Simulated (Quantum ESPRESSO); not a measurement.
The system is CsH.

```
Cs H
1.0
     0.00000    3.18800    3.18800
     3.18800    0.00000    3.18800
     3.18800    3.18800    0.00000
Cs H
1 1
Direct
  0.00000 0.00000 0.00000
  0.50000 0.50000 0.50000
```

Base run:

| Item | Value |
| --- | --- |
| Program | Quantum ESPRESSO 7.5 |
| Functional | BLYP |
| Potentials or basis | GBRV 1.5 PBE |
| Cutoff | 612 eV |
| Density cutoff | 4898 eV |
| k mesh | 6 × 6 × 6, shifted |
| Occupations | fermi-dirac, width 0.05 eV |
| Spin | no spin polarisation |

Its results: pressure 1.0 GPa; electronic dielectric tensor (diagonal) 2.95.

The run is repeated on the same cell with these changes: functional from BLYP to AM05. What comes out?

Pressure 0.1 GPa; electronic dielectric tensor (diagonal) 3.11.

AM05 binds more tightly than BLYP, so the same cell stands under less pressure.

Caveats: the potentials were made for another functional, which shifts forces and pressure.

Of two timed runs behind this (inputs of 2 atoms), the shorter took 76 s of wall time and the longer 83 s, on one thread of AMD EPYC 7R43 (Zen 3). The hosts were shared with other jobs.
